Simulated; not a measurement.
**Competing collinear orders in MnPt (P4/mmm)**

The geometry is a structure as deposited in COD, repeated to hold the magnetic orders, held fixed and not relaxed.

Common settings: PBE, 7×11×7 k mesh, Fermi–Dirac smearing of 0.05 eV. PAW means the program on its default frozen-core files; LAPW is all-electron LAPW. Site moments are integrated in spheres about the atoms, whose radii differ between the methods.

The reference run was typed so:

```yaml
crystal:
  lattice:
    - [0.0, 2.83, 3.66]
    - [2.83, 0.0, 0.0]
    - [0.0, 2.83, -3.66]
  atoms:
    - { symbol: Mn, position: [0.0, 0.0, 0.0], spin: 4.0 }
    - { symbol: Mn, position: [0.5, 0.0, 0.5], spin: 4.0 }
    - { symbol: Pt, position: [0.5, 0.5, 0.0] }
    - { symbol: Pt, position: [0.0, 0.5, 0.5] }
magnetization:
  spin_polarized: true
kpoints:
  mp_grid: { grid: [7, 11, 7] }
scf:
  occupations: { method: fermi_dirac, width: 0.05 }
  lower_state_search: "off"
hamiltonian:
  xc: pbe
  pseudopotentials: { kind: paw }
output:
  forces: true
  stress: true
  eigenvalues: true
  populations: true
```

Command: `dft run input.yaml --threads 2 --pin off --max-ram 6144MiB --backend cpu --events-out ev --progress --plain --runs-dir out`

The input for «start Mn1↑ Mn2↓» by LAPW differs from it in these lines, output keys apart:

```diff
-    - { symbol: Mn, position: [0.5, 0.0, 0.5], spin: 4.0 }
+    - { symbol: Mn, position: [0.5, 0.0, 0.5], spin: -4.0 }
-  pseudopotentials: { kind: paw }
+  pseudopotentials: { kind: all_electron, lapw: { basis_error: 0.001 } }
```

Energies count from the run that starts all moments parallel. Patterns list the atoms that start with 0.5 μB or more.

```csv
start,ΔF PAW (meV/atom),ΔF LAPW (meV/atom),"largest moment, PAW (μB)","M, PAW (μB/cell)","order at the end, PAW","P, PAW (GPa)"
"Mn1↑, Mn2↑",0.0,0.0,3.73,8.37,kept,4.4
"Mn1↑, Mn2↓",-24.7,-24.4,?,0.00,kept,2.6
no spin polarisation,?,–,0.00,0.00,–,-20.5
```

Problem. Fill in "largest moment, PAW (μB)" for the row "Mn1↑, Mn2↓".

Solution. 3.70.

Problem. Fill in "ΔF PAW (meV/atom)" for the row "no spin polarisation".

Solution. +459.6.

Problem. Map the PAW energies of the orders that kept their pattern on E = −Σ J s_i s_j over ordered pairs, with couplings only between Mn atoms 2.83 Å apart. What J follows?

Solution. Per Mn atom, ΔE = Σ J·(n_parallel state − n_order), where n is the mean of Σ s_i s_j over a shell: Mn1↑, Mn2↓ has ΔE = -49.3 meV and Δn = 4.0. This gives J(2.83 Å) = -12.33 meV, which fits exactly since there are as many orders as couplings. All other shells are lumped into these numbers, so they are effective couplings.

The lowest of these ends as follows. Site moments (μB): Mn1 3.70, Mn2 -3.70, Pt3 0.00, Pt4 0.00. Cell moment 0.00 μB. Orders of other supercells weren't tried and can lie lower.

The runs typed with the search for lower states off end where their start leads. Spin–orbit coupling is left out although heavy atoms are present. None of this fixes the real material's magnetic order: only patterns that fit the cell were computed, at zero temperature, with a functional that can overstate moments.

Cost: 5 timed runs behind this (inputs of 4 atoms) took 5.1 s to 3 min of wall time each (median 20 s), on 2 threads of Arm Neoverse V1. The hosts were shared, and the program was a development build.
